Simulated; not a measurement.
Input and command of a calculation (plane waves; scalar-relativistic PAW potentials unless the input names others):

```yaml
crystal:
  lattice:
    - [4.0583734771, 0.0, 0.0]
    - [0.0, 5.7394068125, 0.0]
    - [0.0, 0.0, 25.0875602156]
  atoms:
    - { symbol: Sn, position: [0.5, 0.0, 0.3388133372] }
    - { symbol: S, position: [0.5, 0.5, 0.3388133372] }
    - { symbol: Sn, position: [0.0, 0.5, 0.4196975174] }
    - { symbol: S, position: [0.0, 0.0, 0.4196975174] }
    - { symbol: Sn, position: [0.5, 0.0, 0.5118140147] }
    - { symbol: S, position: [0.5, 0.5, 0.5155803921] }
    - { symbol: Sn, position: [0.0, 0.5, 0.5821278261] }
    - { symbol: S, position: [0.0, 0.0, 0.5820841531] }
    - { symbol: Ti, position: [0.0, 0.5, 0.6910241514], spin: 2.0 }
kpoints:
  mp_grid: { grid: [4, 2, 1] }
hamiltonian:
  xc: rpbe
scf:
  occupations: { method: tetrahedron_uncorrected }
output:
  forces: true
  eigenvalues: true
magnetization:
  spin_polarized: true
efield:
  axis: 3
  dipole_correction: true
  ramp_width: 0.04
```

```bash
dft run input.yaml --threads 2 --pin off --max-ram 5120MiB --backend cpu --events-out ev --progress --plain --runs-dir out
```

Abridged log:
```
Basis set: ecut = 420 eV, 11457 PW (Γ), exchange–correlation on 60×80×360 points (8 copies of the dense FFT grid, shifted against one another)
Bands: 63, of which v1, the nominal top of the filled ones, is band 46 counted from 1 (45 counted from 0)
Symmetry: 4 space group operations
k-points: 6 of 8
SCF iter   1: F=—  HF=-30257.449064 eV  |F-HF|=—  |Δ(HF+E_count)|=         —  Δρ=2.49e-2 (↑2.49e-2 ↓1.30e-2) dr2=1.37e1  dr2_m=5.70e-1  M=3.707 μB ∫|m|=3.711 μB  β_m=1.00  ethr=3.10e-3  p= 0.000 e·Å  D=-8.18e-7 V/Å  ΔV_dip=0.00 eV  dr2_dipole=1.62e-1  V_vac-E_F(+/−)=5.05/5.05 eV  ⟨swp⟩=7.8  Hψ=3641  notcnv=0  defer=28
efield: sawtooth ramp at fractional position 0.9949 (placed from the atoms, in the widest stretch of the axis that holds none; the zero of the levels goes with the place), width 0.0400; the density the first Hamiltonian is built on has a dipole p =  0.000 e·Å; the dipole correction subtracts the counter field D = -8.18e-7 V/Å, which shifts the + side's vacuum level by +0.00 eV against the − side's; the planar-averaged density in the ramp window peaks in size at 9.3e-7 e/Å³
SCF iter   2: F=—  HF=-30256.273255 eV  |F-HF|=—  |Δ(HF+E_count)|=    1.18e0  Δρ=2.55e-2 (↑2.55e-2 ↓1.04e-2) dr2=1.47e1  dr2_m=1.26e0  M=2.223 μB ∫|m|=2.298 μB  β_m=0.30  ethr=3.10e-3  p=0.000 e·Å  D=4.86e-8 V/Å  ΔV_dip= 0.00 eV  dr2_dipole=3.75e0  V_vac-E_F(+/−)=4.33/4.33 eV  ⟨swp⟩=2.8  Hψ=1550  notcnv=0  defer=110  κ⁻¹=1.0e0(r=1)
SCF iter   3: F=—  HF=-30257.477362 eV  |F-HF|=—  |Δ(HF+E_count)|=    1.20e0  Δρ=3.18e-2 (↑3.18e-2 ↓1.03e-2) dr2=1.26e2  dr2_m=9.00e-1  M=4.606 μB ∫|m|=4.706 μB  β_m=1.00  ethr=3.10e-3  p=0.468 e·Å  D=1.45e-1 V/Å  ΔV_dip=-3.64 eV  dr2_dipole=7.09e1  V_vac-E_F(+/−)=2.15/5.79 eV  ⟨swp⟩=3.8  Hψ=1671  notcnv=0  defer=114  κ⁻¹=2.8e-2(r=2)
SCF iter   4: F=—  HF=-30256.417900 eV  |F-HF|=—  |Δ(HF+E_count)|=    1.06e0  Δρ=1.28e-2 (↑1.12e-2 ↓1.28e-2) dr2=2.34e1  dr2_m=5.08e-1  M=3.213 μB ∫|m|=3.294 μB  β_m=0.30  ethr=3.10e-3  p=-0.119 e·Å  D=-3.67e-2 V/Å  ΔV_dip=0.92 eV  dr2_dipole=1.12e1  V_vac-E_F(+/−)=3.79/2.87 eV  ⟨swp⟩=3.3  Hψ=1120  notcnv=0  defer=107  κ⁻¹=7.6e-3(r=3)
SCF iter   5: F=—  HF=-30255.314640 eV  |F-HF|=—  |Δ(HF+E_count)|=    1.10e0  Δρ=8.67e-3 (↑5.85e-3 ↓8.67e-3) dr2=9.27e-1  dr2_m=1.79e-1  M=3.599 μB ∫|m|=3.610 μB  β_m=0.30  ethr=3.10e-3  p=0.083 e·Å  D=2.58e-2 V/Å  ΔV_dip=-0.65 eV  dr2_dipole=2.61e-2  V_vac-E_F(+/−)=3.66/4.30 eV  ⟨swp⟩=3.1  Hψ=1150  notcnv=0  defer=106  κ⁻¹=7.6e-4(r=4)
SCF iter   6: F=—  HF=-30255.296099 eV  |F-HF|=—  |Δ(HF+E_count)|=   1.85e-2  Δρ=7.59e-3 (↑7.59e-3 ↓6.43e-3) dr2=3.37e-1  dr2_m=2.19e-1  M=3.356 μB ∫|m|=3.366 μB  β_m=0.30  ethr=1.01e-3  p=0.087 e·Å  D=2.69e-2 V/Å  ΔV_dip=-0.67 eV  dr2_dipole=1.04e-1  V_vac-E_F(+/−)=3.32/3.99 eV  ⟨swp⟩=2.0  Hψ=903  notcnv=0  defer=114  κ⁻¹=1.1e-4(r=5)
SCF iter   7: F=—  HF=-30255.341393 eV  |F-HF|=—  |Δ(HF+E_count)|=   4.53e-2  Δρ=7.72e-3 (↑7.72e-3 ↓4.48e-3) dr2=2.75e-1  dr2_m=1.85e-1  M=3.166 μB ∫|m|=3.179 μB  β_m=0.30  ethr=3.66e-4  p=0.107 e·Å  D=3.32e-2 V/Å  ΔV_dip=-0.83 eV  dr2_dipole=7.53e-2  V_vac-E_F(+/−)=3.15/3.99 eV  ⟨swp⟩=2.1  Hψ=848  notcnv=0  defer=114  κ⁻¹=6.9e-5(r=6)
SCF iter   8: F=—  HF=-30255.378445 eV  |F-HF|=—  |Δ(HF+E_count)|=   3.71e-2  Δρ=3.84e-3 (↑3.84e-3 ↓3.02e-3) dr2=1.82e-2  dr2_m=5.78e-2  M=3.265 μB ∫|m|=3.278 μB  β_m=1.00  ethr=2.99e-4  p=0.112 e·Å  D=3.47e-2 V/Å  ΔV_dip=-0.87 eV  dr2_dipole=1.85e-5  V_vac-E_F(+/−)=3.13/4.00 eV  ⟨swp⟩=2.4  Hψ=901  notcnv=0  defer=117  κ⁻¹=1.2e-5(r=7)
   ...
SCF iter  21: F=—  HF=-30255.444321 eV  |F-HF|=—  |Δ(HF+E_count)|=   4.53e-4  Δρ=8.24e-5 (↑8.24e-5 ↓4.17e-5) dr2=1.42e-4  dr2_m=7.29e-6  M=3.515 μB ∫|m|=3.528 μB  β_m=1.20  ethr=1.99e-7  p=0.129 e·Å  D=4.00e-2 V/Å  ΔV_dip=-1.00 eV  dr2_dipole=7.35e-5  V_vac-E_F(+/−)=2.95/3.96 eV  ⟨swp⟩=3.7  Hψ=1417  notcnv=0  defer=112  κ⁻¹=1.1e-5(r=8)
SCF iter  22: F=—  HF=-30255.444326 eV  |F-HF|=—  |Δ(HF+E_count)|=   4.27e-6  Δρ=4.13e-5 (↑4.13e-5 ↓3.27e-5) dr2=4.74e-5  dr2_m=9.43e-7  M=3.518 μB ∫|m|=3.530 μB  β_m=1.20  ethr=1.55e-7  p=0.128 e·Å  D=3.98e-2 V/Å  ΔV_dip=-1.00 eV  dr2_dipole=2.06e-5  V_vac-E_F(+/−)=2.96/3.95 eV  ⟨swp⟩=2.3  Hψ=1011  notcnv=0  defer=112  κ⁻¹=2.4e-5(r=8)
SCF iter  23: F=—  HF=-30255.444251 eV  |F-HF|=—  |Δ(HF+E_count)|=   7.50e-5  Δρ=3.21e-5 (↑3.21e-5 ↓1.81e-5) dr2=1.12e-5  dr2_m=8.29e-7  M=3.524 μB ∫|m|=3.537 μB  β_m=1.20  ethr=5.15e-8  p=0.128 e·Å  D=3.97e-2 V/Å  ΔV_dip=-1.00 eV  dr2_dipole=3.24e-6  V_vac-E_F(+/−)=2.95/3.95 eV  ⟨swp⟩=3.0  Hψ=1156  notcnv=0  defer=112  κ⁻¹=5.3e-4(r=8)
SCF iter  24: F=—  HF=-30255.444280 eV  |F-HF|=—  |Δ(HF+E_count)|=   2.89e-5  Δρ=1.76e-5 (↑1.76e-5 ↓7.50e-6) dr2=5.74e-6  dr2_m=3.04e-7  M=3.524 μB ∫|m|=3.536 μB  β_m=1.20  ethr=1.21e-8  p=0.128 e·Å  D=3.96e-2 V/Å  ΔV_dip=-0.99 eV  dr2_dipole=3.71e-6  V_vac-E_F(+/−)=2.96/3.95 eV  ⟨swp⟩=3.2  Hψ=1370  notcnv=0  defer=112  κ⁻¹=1.2e-3(r=8)
SCF iter  25: F=—  HF=-30255.444277 eV  |F-HF|=—  |Δ(HF+E_count)|=   2.37e-6  Δρ=1.57e-5 (↑1.57e-5 ↓5.90e-6) dr2=9.74e-7  dr2_m=2.22e-7  M=3.523 μB ∫|m|=3.535 μB  β_m=1.20  ethr=6.24e-9  p=0.128 e·Å  D=3.97e-2 V/Å  ΔV_dip=-1.00 eV  dr2_dipole=3.64e-8  V_vac-E_F(+/−)=2.95/3.95 eV  ⟨swp⟩=3.0  Hψ=1296  notcnv=0  defer=112  κ⁻¹=5.1e-4(r=8)
SCF iter  26: F=—  HF=-30255.444274 eV  |F-HF|=—  |Δ(HF+E_count)|=   3.50e-6  Δρ=1.02e-5 (↑1.02e-5 ↓3.87e-6) dr2=8.97e-7  dr2_m=8.14e-8  M=3.523 μB ∫|m|=3.535 μB  β_m=1.20  ethr=1.06e-9  p=0.128 e·Å  D=3.97e-2 V/Å  ΔV_dip=-1.00 eV  dr2_dipole=2.91e-7  V_vac-E_F(+/−)=2.95/3.95 eV  ⟨swp⟩=3.2  Hψ=1368  notcnv=0  defer=112  κ⁻¹=1.3e-4(r=8)
SCF iter  27: F=—  HF=-30255.444279 eV  |F-HF|=—  |Δ(HF+E_count)|=   5.76e-6  Δρ=4.27e-6 (↑4.27e-6 ↓2.32e-6) dr2=1.26e-7  dr2_m=1.16e-8  M=3.523 μB ∫|m|=3.535 μB  β_m=1.20  ethr=9.75e-10  p=0.128 e·Å  D=3.97e-2 V/Å  ΔV_dip=-1.00 eV  dr2_dipole=6.02e-11  V_vac-E_F(+/−)=2.96/3.95 eV  ⟨swp⟩=3.2  Hψ=1366  notcnv=0  defer=112  κ⁻¹=1.1e-4(r=8)
SCF iter  28: F=-30255.444276 eV  HF=-30255.444276 eV  |F-HF|=5.21e-8  |Δ(HF+E_count)|=   3.31e-6  Δρ=1.69e-6 (↑1.69e-6 ↓1.53e-6) dr2=3.61e-8  dr2_m=6.54e-10  M=3.523 μB ∫|m|=3.535 μB  ethr=1.09e-10  p=0.128 e·Å  D=3.97e-2 V/Å  ΔV_dip=-1.00 eV  dr2_dipole=2.05e-9  V_vac-E_F(+/−)=2.96/3.95 eV  ⟨swp⟩=10.5  Hψ=3576  notcnv=0
SCF 1 converged in 28 iterations: F = -30255.444276 eV  dr2 = 3.61e-8
this state was not tested for a lower state beside it, because the mixer in use, unlike msr1, does not test its closes by its own steps (another_mixer; see scf.mixing.algorithm and scf.lower_state_search)
SCF converged after 28 iterations
Magnetization: 3.5226 μB (47.7613 up, 44.2387 down)
Absolute magnetization: 3.5365 μB (∫|ρ↑−ρ↓|, with the PAW one-centre terms)
Spin contamination: 0.0301 ħ² per cell (⟨S²⟩ above its minimum at these occupations)
Per-site moments (μB) at R_I (Å): [(0.01554485, 1.18375265), (0.00520623, 1.18375265), (0.00929513, 1.18375265), (-0.00015658, 1.18375265), (0.00856150, 1.10880717), (0.02692494, 1.08393130), (0.05373289, 1.08393130), (0.00623120, 1.10880717), (2.03631032, 1.12692653)]
Free energy (F): -30255.444276 eV
Harris-Foulkes:  -30255.444276 eV  (|F-HF|=5.21e-8)
Internal energy: -30255.439435 eV  (E = F + TS)
E sigma→0 (E₀):  -30255.444276 eV
Entropy (-TS):   -0.004841 eV (-0.538 meV/atom)
Fermi energy:    1.310780 eV
Dipole field:    D = 0.039639 V/Å  (p = 0.128008 e·Å, saw-weighted, corrected)
Work function:   Φ+ = 2.9559 eV   Φ− = 3.9504 eV
Levels:          The Fermi level and band energies are counted from a zero that moves with the ramp; work functions are not
--- Forces (eV/Å), atoms counted from 1 ---
  atom   1  Sn     0.00000000     0.00000000     0.47909533
  atom   2  S      0.00000000     0.00000000     1.42775842
  atom   3  Sn     0.00000000     0.00000000    -1.17241714
  atom   4  S      0.00000000     0.00000000    -1.32229722
  atom   5  Sn     0.00000000     0.00000000    -0.10388747
  atom   6  S      0.00000000     0.00000000     0.26926693
  atom   7  Sn     0.00000000     0.00000000     0.14840118
  atom   8  S      0.00000000     0.00000000    -0.08125038
  atom   9  Ti     0.00000000     0.00000000     0.35532658
```

Apart from outputs, empty bands and the relaxation, which only the reference makes, the input differs from a reference run on usual settings in hamiltonian.xc: "pbesol" → "rpbe"; scf.occupations.width: 0.05 → not typed; scf.occupations.method: "gaussian" → "tetrahedron_uncorrected"; kpoints.mp_grid.grid: [7, 5, 1] → [4, 2, 1]; basis.ecutwfc: 420 → not typed. The reference, at the same geometry, ended its own course with largest force 1.226 eV/Å (on an atom or along a direction that it held fixed), no gap on the mesh. This run converged in 28 SCF iterations with a total energy on another zero, largest force 1.428 eV/Å, no gap on the mesh. Its k mesh is looser than usual. The Hamiltonian differs as well, so the change in the result can't be put down to that alone.

The run took 20 s on 2 threads of Intel(R) Xeon(R) 6975P-C (Granite Rapids), with other jobs on the host, peak memory 1 GiB.